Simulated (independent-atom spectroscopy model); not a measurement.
Simulated microprobe data: single-scattering Monte Carlo (8000 tracks, Dirac elastic cross sections, Joy-Luo stopping), k-ratios against notional pure-element standards, absorption on the way out, no fluorescence or Coster-Kronig feeding. H to Be give no line.

Problem. At 10 keV and take-off angle 40° a compound of density 6.005 g/cm³ gives the k-ratios Y Lα 0.330, Ga Lα 0.567. It holds only these elements. What is its simplest formula?

Solution. The composition follows by iterating the matrix correction: YGa₂, with mass fractions Y 38.9 %, Ga 61.1 %. The matrix corrections, mass fraction over k-ratio, are Y 1.18, Ga 1.08; the escaping fractions of the generated X-rays are Y 0.78, Ga 0.76.

Run: 0.50 s of CPU time on 1 thread of Intel(R) Xeon(R) Processor @ 2.60GHz (shared host), peak memory 0.87 GiB. The time includes the standards where they had not yet been cached.
